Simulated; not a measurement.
A relaxed cell of InTe is given with its symmetry left out. It was relaxed at this level from a cell as deposited in COD.

These are results of DFT PBE, scalar-relativistic, plane waves, PAW, not measurements. Cutoff 420 eV, Γ-centred mesh, Gaussian smearing, no spin polarisation.

```cif
data_structure
_symmetry_space_group_name_H-M 'P 1'
_symmetry_Int_Tables_number 1
_cell_length_a 4.4474
_cell_length_b 4.4474
_cell_length_c 4.4474
_cell_angle_alpha 60.000
_cell_angle_beta 60.000
_cell_angle_gamma 60.000
_cell_volume 62.20
loop_
_atom_site_label
_atom_site_type_symbol
_atom_site_fract_x
_atom_site_fract_y
_atom_site_fract_z
_atom_site_occupancy
In1 In 0.00000 0.00000 0.00000 1
Te1 Te 0.50000 0.50000 0.50000 1
```

The zero of energy is the elements' standard structures at the same level; no fitted shifts are applied.

Q: Find its symmetry and describe it.

A: Fm-3m (No. 225), the rock salt type. Conventional cell: a = 6.290 Å. In has 6 Te at 3.14 Å; Te is surrounded by 6 In at 3.14 Å.

Q: How far does it lie from the elements in energy?

A: −0.29 eV/atom. It lies below the elements, which doesn't yet make it stable against other compounds or structures.

Q: Is it a metal?

A: Yes, bands cross the Fermi level on the 16×16×16 mesh.

The last run used a 16×16×16 mesh for its 2-atom cell and Gaussian smearing of 0.10 eV. These runs have no spin–orbit coupling, which can matter for Te. An odd number of electrons in the primitive cell allows no gap without spin; a larger cell or a magnetic state could open one. The cell is a metal run without spin; a magnetic state may lie lower. The reference form of Te is held partly by dispersion forces, which this level lacks. A structure relaxed within its symmetry needn't be a true minimum.

Wall-clock times with 2 atoms in the input, where recorded: PBE single point, 1.2 s; PBE cell relaxation (2 runs), 6.3 to 35 s each. They ran on one thread of Arm Neoverse V2. Launch command: `dft run input.yaml --threads 1 --pin off --max-ram 2560MiB --backend cpu --events-out ev --progress --plain --runs-dir out`. Each time covers all that its run computed. The hosts were shared, so the times are rough. The program was a development build.
